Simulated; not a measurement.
The system is ScGa3.

```
Ga Sc
1.0
     4.09500    0.00000    0.00000
     0.00000    4.09500    0.00000
     0.00000    0.00000    4.09500
Ga Sc
3 1
Direct
  0.50000 0.50000 0.00000
  0.50000 0.00000 0.50000
  0.00000 0.50000 0.50000
  0.00000 0.00000 0.00000
```

Base run:

- Program: an electronic-structure code
- Functional: RPBE
- Potentials or basis: built-in PAW
- Cutoff: 420 eV (not typed: the program's choice for these potentials)
- k mesh: 7 × 7 × 7
- Occupations: fermi-dirac, width 0.05 eV
- Spin: no spin polarisation

Its results: band gap on the k mesh none (metal or under the smearing width); pressure 3.9 GPa.

**Question.** After a change of settings the same cell gave: band gap on the k mesh none (metal or under the smearing width); pressure 6.7 GPa. Which change was it?
A. functional from RPBE to r2SCAN; cutoff from 420 eV (not typed: the program's choice for these potentials) to 500 eV (not typed: the program's choice for these potentials)
B. functional from RPBE to revPBE
C. functional from RPBE to BLYP
D. functional from RPBE to PBEsol

**Answer.** C.

Caveats: the PAW data sets come from PBE, with cores solved anew for the run's functional, which leaves a small shift of forces and pressure.

Runs at the PBE level aren't shown here.

Time and hardware: 5 timed runs behind this (inputs of 4 atoms) needed 1.8 to 22 s of wall time each (median 1.9 s), on 2 threads of Intel Xeon 6975P-C (Granite Rapids) or Intel Xeon at 2.5 GHz (Skylake/Cascade Lake). The hosts were shared with other jobs. The program was a development build.
